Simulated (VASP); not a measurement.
# HBr (Cmc2_1) in VASP: further runs

Runs on HBr. Level: PBE. Tasks: single point.

Program: VASP 6.6.1. These are calculated values, not measurements. Logs are shortened: lines on timing, memory, paths and dates and some standing lists are left out, and cuts for length are marked.

## (1) The structure

The structure is orthorhombic, space group Cmc2_1 (No. 36). Conventional cell: a = 6.120 Å, b = 5.440 Å, c = 5.614 Å, α = 90.00°, β = 90.00°, γ = 90.00°. Br (site symmetry m) has 1 H at 1.38 Å as nearest neighbours. H (site symmetry m) is surrounded by 1 Br at 1.38 Å.

## (2) Single point, PBE

INCAR

```
ALGO     = Normal         # electronic algorithm
EDIFF    = 1E-6           # SCF threshold, eV
ENCUT    = 550            # plane-wave cutoff, eV
GGA      = PE             # functional
ISIF     = 2              # what is computed and relaxed
ISMEAR   = 0              # smearing method
LASPH    = True           # aspherical terms in the spheres
LCHARG   = True           # write CHGCAR
LELF     = True           # ELF
LREAL    = False          # projectors in reciprocal space
LVHAR    = True         
LWAVE    = False          # write WAVECAR
NBANDS   = 16             # bands
NELM     = 100            # most SCF steps
PREC     = Accurate       # precision mode
SIGMA    = 0.1            # smearing width, eV
```

KPOINTS

```
k-points
0
Gamma
  7 7 5
```

POSCAR

```
HBr
1.0
    3.0600000000     -2.7200000000      0.0000000000
    3.0600000000      2.7200000000      0.0000000000
    0.0000000000      0.0000000000      5.6140000000
Br H
2 2
Cartesian
    3.0600000000     -1.3600000000      2.8070000000
    3.0600000000      1.3600000000      0.0000000000
    3.0600000000     -2.3120000000      1.8020940000
    3.0600000000      2.3120000000      4.6090940000
```

Potentials or basis: VASP PAW PBE potentials, release 64 (Br_GW, H_GW).

Launch:

```console
> cat potpaw_PBE.64/Br_GW/POTCAR potpaw_PBE.64/H_GW/POTCAR > POTCAR
> mpirun -np 1 vasp_std > vasp.out
```

OUTCAR:

```text
EDIFF = 1E-6
   ENCUT = 550
   GGA = PE
   ISIF = 2
   ISMEAR = 0
   LASPH = True
   LREAL = False
   NELM = 100
   PREC = Accurate

 ion  position               nearest neighbor table
   1  0.750  0.250  0.500-   3 1.38
   2  0.250  0.750  0.000-   4 1.38
   3  0.925  0.075  0.321-   1 1.38
   4  0.075  0.925  0.821-   2 1.38

  LATTYP: Found a base centered orthorhombic cell.
 ALAT       =     5.4400000000
 B/A-ratio  =     1.1250000000
 C/A-ratio  =     1.0319852941

  Lattice vectors:

 A1 = (  -3.0600000000,  -2.7200000000,   0.0000000000)
 A2 = (   3.0600000000,  -2.7200000000,   0.0000000000)
 A3 = (   0.0000000000,   0.0000000000,   5.6140000000)

Analysis of symmetry for initial positions (statically):
=====================================================================
 Subroutine PRICEL returns:
 Original cell was already a primitive cell.

 Routine SETGRP: Setting up the symmetry group for a
 base centered orthorhombic supercell.

 Subroutine GETGRP returns: Found  4 space group operations
 (whereof  2 operations were pure point group operations)
 out of a pool of  8 trial point group operations.

The static configuration has the point symmetry C_1h.
 The point group associated with its full space group is C_2v.

Analysis of symmetry for dynamics (positions and initial velocities):
=====================================================================
 Subroutine PRICEL returns:
 Original cell was already a primitive cell.

 Routine SETGRP: Setting up the symmetry group for a
 base centered orthorhombic supercell.

 Subroutine GETGRP returns: Found  4 space group operations
 (whereof  2 operations were pure point group operations)
 out of a pool of  8 trial point group operations.

The dynamic configuration has the point symmetry C_1h.
 The point group associated with its full space group is C_2v.

 Subroutine INISYM returns: Found  4 space group operations
 (whereof  2 operations are pure point group operations),
 and found     1 'primitive' translations

----------------------------------------------------------------------------------------

                                     Primitive cell

  volume of cell :      93.4529

  direct lattice vectors                    reciprocal lattice vectors
     3.060000000 -2.720000000  0.000000000     0.163398693 -0.183823529  0.000000000
     3.060000000  2.720000000  0.000000000     0.163398693  0.183823529  0.000000000
     0.000000000  0.000000000  5.614000000     0.000000000  0.000000000  0.178126113

  length of vectors
     4.094142157  4.094142157  5.614000000     0.245947602  0.245947602  0.178126113

  position of ions in fractional coordinates (direct lattice)
     0.750000000  0.250000000  0.500000000
     0.250000000  0.750000000  0.000000000
     0.925000000  0.075000000  0.321000000
     0.075000000  0.925000000  0.821000000

  ion indices of the primitive-cell ions
   primitive index   ion index
                 1           1
                 2           2
                 3           3
                 4           4

----------------------------------------------------------------------------------------

 KPOINTS: k-points

Automatic generation of k-mesh.
 Grid dimensions read from file:
 generate k-points for:    7    7    5

 Generating k-lattice:

  Cartesian coordinates                     Fractional coordinates (reciprocal lattice)
     0.023342670 -0.026260504  0.000000000     0.142857143 -0.000000000  0.000000000
     0.023342670  0.026260504  0.000000000    -0.000000000  0.142857143  0.000000000
     0.000000000  0.000000000  0.035625223     0.000000000  0.000000000  0.200000000

  Length of vectors
     0.035135372  0.035135372  0.035625223

  Shift w.r.t. Gamma in fractional coordinates (k-lattice)
     0.000000000  0.000000000  0.000000000

 Subroutine IBZKPT returns following result:
 ===========================================

 Found     48 irreducible k-points:

 Following reciprocal coordinates:
            Coordinates               Weight
  0.000000  0.000000  0.000000      1.000000
  0.142857 -0.000000  0.000000      4.000000
  0.285714 -0.000000  0.000000      4.000000
  0.428571 -0.000000  0.000000      4.000000
  0.142857  0.142857  0.000000      2.000000
  0.285714  0.142857  0.000000      4.000000
[... 16 lines left out ...]
  0.428571  0.142857  0.200000      8.000000
 -0.428571  0.142857  0.200000      8.000000
 [... further k-points ...]
   k-points           NKPTS =     48   k-points in BZ     NKDIM =     48   number of bands    NBANDS=     16
   number of dos      NEDOS =    301   number of ions     NIONS =      4
   total plane-waves  NPLWV =  49152
   dimension x,y,z NGX =    32 NGY =   32 NGZ =   48
   dimension x,y,z NGXF=    64 NGYF=   64 NGZF=   96
   ions per type =               2   2
   NGX,Y,Z   is equivalent  to a cutoff of  12.99, 12.99, 14.21 a.u.
   NGXF,Y,Z  is equivalent  to a cutoff of  25.99, 25.99, 28.43 a.u.
 SYSTEM =  unknown system
   PREC   = accura    normal or accurate (medium, high low for compatibility)
   ISTART =      0    job   : 0-new  1-cont  2-samecut
   ICHARG =      2    charge: 1-file 2-atom 10-const
   ISPIN  =      1    spin polarized calculation?
   LNONCOLLINEAR =      F non collinear calculations
   LSORBIT =      F    spin-orbit coupling
   LASPH  =      T    aspherical Exc in radial PAW
   ENCUT  =  550.0 eV  40.42 Ry    6.36 a.u.   7.83  7.83 10.74*2*pi/ulx,y,z
   NELM   =    100;   NELMIN=  2; NELMDL= -5     # of ELM steps
   EDIFF  = 0.1E-05   stopping-criterion for ELM
   LREAL  =      F    real-space projection
   EDIFFG = 0.1E-04   stopping-criterion for IOM
   NSW    =      0    number of steps for IOM
   IBRION =     -1    ionic relax: 0-MD 1-quasi-New 2-CG
   NFREE  =      0    steps in history (QN), initial steepest desc. (CG)
   ISIF   =      2    stress and relaxation
   ISYM   =      2    0-nonsym 1-usesym 2-fastsym
   POTIM  = 0.5000    time-step for ionic-motion
   TEBEG  =    0.0;   TEEND  =   0.0 temperature during run
   PSTRESS=    0.0 pullay stress
   NELECT =      16.0000    total number of electrons
   NUPDOWN=      -1.0000    fix difference up-down
   EMIN   =  10.00;   EMAX   =-10.00  energy-range for DOS
   EFERMI =   0.00;   METHOD = LEGACY
   ISMEAR =     0;   SIGMA  =   0.10  broadening in eV -4-tet -1-fermi 0-gaus
   EFERMI_NEDOS =   21; number of points for ismear=-14 and -15
   IALGO  =     38    algorithm
   IMIX   =      4    mixing-type and parameters
     AMIX     =   0.40;   BMIX     =  1.00
     AMIX_MAG =   1.60;   BMIX_MAG =  1.00
  volume/ion in A,a.u.               =      23.36       157.66
  Fermi-wavevector in a.u.,A,eV,Ry     =   0.909042  1.717840 11.243273  0.826357
  Thomas-Fermi vector in A             =   2.033040
   LORBIT       =      0    0 simple, 1 ext, 2 COOP (PROOUT), +10 PAW based schemes
   GGA     = PE    functional components
   LHFCALC =     F    Hartree Fock is set to
   AEXX    =    0.0000 exact exchange contribution
   IVDW    =     0    specifies the selected vdW correction
   LEPSILON=     F    determine dielectric tensor
   LRPA    =     F    only Hartree local field effects (RPA)
 non-spin polarized calculation
 Gauss-broadening in eV      SIGMA  =   0.10
  energy-cutoff  :      550.00
  volume of cell :       93.45
 maximum number of plane-waves:      2753
   NGX = 15   NGY = 15   NGZ = 21

 number of electron      15.9999999 magnetization

 Free energy of the ion-electron system (eV)
  ---------------------------------------------------
  ext. energy  EPLUGINS =         0.00000000
  ---------------------------------------------------
  free energy    TOTEN  =       -10.89323604 eV

  energy without entropy =      -10.89323604  energy(sigma->0) =      -10.89323604

 E-fermi :  -1.5051     XC(G=0):  -7.0956

 val. band max:       -1.9956252728   @ k =   0.0000   0.0000   0.0000
 cond. band min:       2.7583523994   @ k =   0.0000   0.0000   0.0000
 fundamental gap:      4.7539776723
 Fermi energy:        -1.5051475061

 k-point     1 :       0.0000    0.0000    0.0000
  band No.  band energies     occupation
      1     -16.3105      2.00000
      2     -15.7649      2.00000
      3      -6.8955      2.00000
      4      -6.1198      2.00000
      5      -2.6461      2.00000
      6      -2.5080      2.00000
[... 8 lines left out ...]
     15       9.7860      0.00000
     16      10.3474      0.00000

 k-point     2 :       0.1429   -0.0000    0.0000
  band No.  band energies     occupation
      1     -16.2754      2.00000
      2     -15.7721      2.00000
      3      -6.8657      2.00000
      4      -6.1491      2.00000
      5      -2.7928      2.00000
      6      -2.6505      2.00000
[... 8 lines left out ...]
     15       9.7171      0.00000
     16       9.9107      0.00000

 k-point     3 :       0.2857   -0.0000    0.0000
  band No.  band energies     occupation
      1     -16.1855      2.00000
      2     -15.7985      2.00000
      3      -6.8036      2.00000
      4      -6.2127      2.00000
      5      -3.1559      2.00000
      6      -2.9847      2.00000
[... 8 lines left out ...]
     15       9.1829      0.00000
     16       9.6199      0.00000

 k-point     4 :       0.4286   -0.0000    0.0000
  band No.  band energies     occupation
      1     -16.0917      2.00000
      2     -15.8408      2.00000
      3      -6.7629      2.00000
      4      -6.2578      2.00000
      5      -3.4241      2.00000
      6      -3.2370      2.00000
[... 8 lines left out ...]
     15       8.7877      0.00000
     16       9.2047      0.00000
[... 324 lines left out ...]
 k-point    22 :       0.2857    0.1429    0.2000
  band No.  band energies     occupation
      1     -16.1465      2.00000
      2     -15.8110      2.00000
      3      -6.7231      2.00000
      4      -6.3390      2.00000
      5      -3.2089      2.00000
      6      -2.8932      2.00000
[... 8 lines left out ...]
     15       9.0688      0.00000
     16      10.1397      0.00000

 k-point    23 :       0.4286    0.1429    0.2000
  band No.  band energies     occupation
      1     -16.0669      2.00000
      2     -15.8352      2.00000
      3      -6.7331      2.00000
      4      -6.3941      2.00000
      5      -3.4323      2.00000
      6      -3.0481      2.00000
[... 8 lines left out ...]
     15       8.6172      0.00000
     16      10.0699      0.00000

 k-point    24 :      -0.4286    0.1429    0.2000
  band No.  band energies     occupation
      1     -16.0392      2.00000
      2     -15.8621      2.00000
      3      -6.7619      2.00000
      4      -6.3751      2.00000
      5      -3.3812      2.00000
      6      -3.1512      2.00000
[... 8 lines left out ...]
     15       8.5227      0.00000
     16       9.7361      0.00000

 [... further k-points ...]

------------------------ aborting loop because EDIFF is reached ----------------------------------------

  FORCE on cell =-STRESS in cart. coord.  units (eV):
  Direction    XX          YY          ZZ          XY          YZ          ZX
  --------------------------------------------------------------------------------------
  -------------------------------------------------------------------------------------
  Total        0.5377136      2.6093522      2.8127492      0.0000000      0.0000000      0.0000000
  in kB        9.2186820     44.7353196     48.2224038      0.0000000      0.0000000      0.0000000
  external PRESSURE =      34.0588018 kB  Pullay stress =       0.0000000 kB

 VOLUME and BASIS-vectors are now :
 -----------------------------------------------------------------------------
  energy-cutoff  :      550.00
  volume of cell :       93.45
      direct lattice vectors                 reciprocal lattice vectors
     3.060000000 -2.720000000  0.000000000     0.163398693 -0.183823529  0.000000000
     3.060000000  2.720000000  0.000000000     0.163398693  0.183823529  0.000000000
     0.000000000  0.000000000  5.614000000     0.000000000  0.000000000  0.178126113

 POSITION                                       TOTAL-FORCE (eV/Angst)
 -----------------------------------------------------------------------------------
      3.06000     -1.36000      2.80700         0.000000      1.183878      1.239992
      3.06000      1.36000      0.00000         0.000000     -1.183878      1.239992
      3.06000     -2.31200      1.80209         0.000000     -1.188532     -1.239992
      3.06000      2.31200      4.60909         0.000000      1.188532     -1.239992
 -----------------------------------------------------------------------------------
    total drift:                               -0.000000     -0.000000     -0.000007

  FREE ENERGIE OF THE ION-ELECTRON SYSTEM (eV)
  ---------------------------------------------------
  free  energy   TOTEN  =       -10.8932360421 eV

  energy  without entropy=      -10.8932360421  energy(sigma->0) =      -10.89323604
```

It took 94 s on 1 thread of Intel Xeon Platinum 8259CL at 2.50GHz (Skylake/Cascade Lake), shared host; peak memory 0.25 GiB.

What came out:

- Free energy: -10.8932 eV
- Pressure: 3.4 GPa
- Largest force: 1.718 eV/Å
- Band gap on the k mesh: 4.75 eV, direct

Forces on the atoms (eV/Å):
```
Br   0.000  1.184  1.240
Br   0.000 -1.184  1.240
H    0.000 -1.189 -1.240
H    0.000  1.189 -1.240
```

Levels at points of the mesh, in eV from the valence-band top:
```
           k point  band 5  band 6  band 7  band 8  band 9  band 10  band 11  band 12
(0.00, 0.00, 0.00)   -0.65   -0.51   -0.45    0.00    4.75     6.27     6.97     8.18
```

Caveat: an odd mesh through Γ misses points on the zone boundary, where band edges often lie; forces of over 1 eV/Å show positions far from the minimum, so gaps and moduli don't describe the material at rest.

## (3) Single point, PBE

run.py

```python
from ase.calculators.vasp import Vasp
from ase.dft.bandgap import bandgap
from ase.io import read

atoms = read('HBr.cif')
calc = Vasp(
    directory='calc',
    xc='pbe',
    pp='PBE',
    setups='gw',
    prec='Accurate',
    encut=550,
    ediff=1e-06,
    ismear=0,
    sigma=0.1,
    lreal=False,
    lasph=True,
    nelm=80,
    algo='Normal',
    isif=2,
    lwave=False,
    lcharg=False,
    kpts=[7, 7, 5],
    gamma=True,
    nbands=16,
)
atoms.calc = calc

print('energy (eV):', atoms.get_potential_energy())
print('free energy (eV):', atoms.get_potential_energy(force_consistent=True))
print('forces (eV/A):')
print(atoms.get_forces())
print('stress (eV/A^3, Voigt):', atoms.get_stress())
print('Fermi level (eV):', calc.get_fermi_level())
gap, top, bottom = bandgap(calc)
print('band gap (eV):', gap, 'from (spin, k, band)', top, 'to', bottom)
```

HBr.cif

```cif
data_HBr
_cell_length_a 4.09414216
_cell_length_b 4.09414216
_cell_length_c 5.61400000
_cell_angle_alpha 90.00000000
_cell_angle_beta 90.00000000
_cell_angle_gamma 83.26707867
_space_group_name_H-M_alt 'P1'
_space_group_name_Hall 'P 1'
_space_group_IT_number 1
loop_
_space_group_symop_operation_xyz
'x,y,z'
loop_
_atom_site_label
_atom_site_type_symbol
_atom_site_symmetry_multiplicity
_atom_site_Wyckoff_symbol
_atom_site_fract_x
_atom_site_fract_y
_atom_site_fract_z
_atom_site_occupancy
Br1 Br 1 a 0.7500000000 0.2500000000 0.5000000000 1
Br2 Br 1 a 0.2500000000 0.7500000000 0.0000000000 1
H1 H 1 a 0.9250000000 0.0750000000 0.3210000000 1
H2 H 1 a 0.0750000000 0.9250000000 0.8210000000 1
```

Potentials or basis: VASP PAW PBE potentials, release 64 (Br_GW, H_GW).

Launch:

```console
> python run.py
```

It took 88 s on 1 thread of Intel Xeon Platinum 8259CL at 2.50GHz (Skylake/Cascade Lake), shared host; peak memory 0.25 GiB.

It converged, with:

- Free energy: -10.8932 eV
- Pressure: 3.4 GPa
- Largest force: 1.718 eV/Å
- Band gap on the k mesh: 4.75 eV, direct

Forces on the atoms (eV/Å):
```
Br  -0.787  0.885  1.240
Br   0.787 -0.885  1.240
H    0.790 -0.888 -1.240
H   -0.790  0.888 -1.240
```

Stress tensor (GPa, compression positive):
```
 2.49 -1.76  0.00
-1.76  2.91  0.00
 0.00  0.00  4.82
```

Levels at points of the mesh, in eV from the valence-band top:
```csv
k point,band 6,band 7,band 8,band 9,band 10,band 11
"(0.00, 0.00, 0.00)",-0.51,-0.45,0.00,4.75,6.27,6.97
```

Caveat: an odd mesh through Γ misses points on the zone boundary, where band edges often lie; forces of over 1 eV/Å show positions far from the minimum, so gaps and moduli don't describe the material at rest. A hybrid or GW would open this gap; PBE tends to underestimate it.
